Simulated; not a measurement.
CuO (Tenorite) under changes of volume

One of the cells (10.163 Å³/atom); the others are scaled copies at fixed shape and fractional positions:

```xyz
4
Lattice="2.3447 -1.7134 0.0000 2.3447 1.7134 0.0000 -0.8606 0.0000 5.0594" Properties=species:S:1:pos:R:3 pbc="T T T"
Cu    0.7420   -0.8457    2.5297
Cu    1.1723    0.8457    0.0000
O     1.6421    0.2841    3.8133
O     2.0724   -0.2841    1.2836
```

| Item | Value |
| --- | --- |
| Program | unnamed code |
| Functional | LDA |
| Potentials or basis | all-electron LAPW, scalar-relativistic |
| Cutoff | 426 eV (chosen from the basis error) |
| Basis error allowed | 0.002 eV/atom |
| k mesh | 10 × 10 × 5 |
| Occupations | fermi-dirac, width 0.05 eV |
| Spin | no spin polarisation |

```tsv
volume (Å³/atom)	energy over the lowest point (meV/atom)	pressure (GPa)	largest force (eV/Å)
9.553	0.00	2.3	0.872
9.756	0.01	-2.1	0.811
9.959	?	?	?
10.163	15.09	-9.4	0.792
10.366	29.06	-12.5	0.793
10.569	46.67	-15.2	0.799
10.772	67.51	-17.6	0.809
```

Task: What does the run at 9.959 Å³/atom give?

Result: Energy over the lowest point 5.24 meV/atom; pressure -6.0 GPa; largest force 0.797 eV/Å.

Worked out: A Birch-Murnaghan fit of order 3 (a polynomial in V^(-2/3)) to the other rows has its minimum at 9.65 Å³/atom with B0 = V·E''(V) = 207 GPa and B' = 4.6 at fixed shape and positions, which overstates the stiffness. It gives 5.21 meV/atom at 9.959 Å³/atom, against the run's 5.24, and -dE/dV = -6.0 GPa, against -6.0.

Energies are extrapolated to zero smearing.

Caveats: the run has no spin polarisation.

Cost: 7 timed runs behind this (LDA single point; inputs of 4 atoms) took 81 s to 2 min of wall time each (median 1.7 min), on 2 threads of AMD EPYC 7R43 (Zen 3). Launch command: `dft run input.yaml --threads 2 --pin off --max-ram 6144MiB --backend cpu --events-out ev --progress --plain --runs-dir out`. The hosts were shared, and the program was a development build.
